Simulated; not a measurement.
CuBiSeO: computed properties

All numbers below come from DFT PBE, scalar-relativistic, plane waves, PAW.

Plane waves to 420 eV, a k mesh through Γ of 10×10×4 on the computed 8-atom cell and Gaussian smearing (0.01 eV); no spin polarisation.

The structure is relaxed at this level of theory with its symmetry kept. Whether it is the stable form of this composition wasn't checked.

```xyz
8
Lattice="3.9537 0.0000 0.0000 0.0000 3.9537 0.0000 0.0000 0.0000 9.1051" Properties=species:S:1:pos:R:3 pbc="T T T"
Cu    0.0000    0.0000    4.5526
Cu    1.9768    1.9768    4.5526
Bi    0.0000    1.9768    7.8356
Bi    1.9768    0.0000    1.2696
Se    1.9768    0.0000    6.1230
Se    0.0000    1.9768    2.9821
O     1.9768    1.9768    0.0000
O     0.0000    0.0000    0.0000
```

```
Space group                                                       : P4/nmm (No. 129)
Volume per atom                                                   : 120.1 bohr³
Formation energy from the elements' standard states (uncorrected) : -0.641 eV/atom
Kohn–Sham band gap                                                : 0.26 eV
Löwdin character of the top 1 eV of the valence band              : Cu 3d 55 %, Se 4p 33 %
Löwdin character of the lowest 1 eV of the conduction band        : Bi 6p 57 %, Se 4p 9 %, O 2s 7 %, unprojected 7 %
Bader charges (e)                                                 : Cu (2 in the cell) 0.33, Bi (2 in the cell) 1.66, Se (2 in the cell) -0.81, O (2 in the cell) -1.17
```

Spin-orbit coupling is left out, which matters for the bands of heavy elements.

A ferromagnetic start lost its moments in a first run, so spin was left out; other magnetic orders weren't tried.

Cost: 1 run of about 1.4 core-minutes, on AMD EPYC 9B45 (Zen 5) (shared hosts).